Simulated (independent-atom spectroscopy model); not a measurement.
**Electron-excited X-ray lines of LiSbO₃**

Material: LiSbO₃, density 5.446 g/cm³ (from a DFT-relaxed cell). Calculated thin-foil intensities (RBEB ionisation, xraylib yields and rates) for an ideal detector. Only a fixed set of main lines is modelled (Kα, Kβ; from Sc Lℓ, Lη, Lα, Lβ1-4,6,15, Lγ1-3; from Gd Mα and Mβ, which are rough), and Siegbahn partners within 80 eV are merged at their weighted mean. Lines under 0.5 % are left out.

Conditions: 80 keV beam, spectrum up to 40 keV.

Peaks as energy (keV) (assignment, relative intensity): 0.525 (O Kα1,2, 100.0), 3.188 (Sb Lℓ, 2.3), 3.437 (Sb Lη, 0.76), 3.604 (Sb Lα1,2, 61.3), 3.844 (Sb Lβ1, 26.6), 3.915 (Sb Lβ3,4, 10.1), 4.101 (Sb Lβ2,15, 7.7), 4.349 (Sb Lγ1, 3.4), 4.600 (Sb Lγ2,3, 2.1), 26.111 (Sb Kα2, 3.1), 26.359 (Sb Kα1, 5.8), 29.710 (Sb Kβ1,3, 1.6).

No peak is listed for Li: its lines are not excited, lie outside the range or fall under the cut.
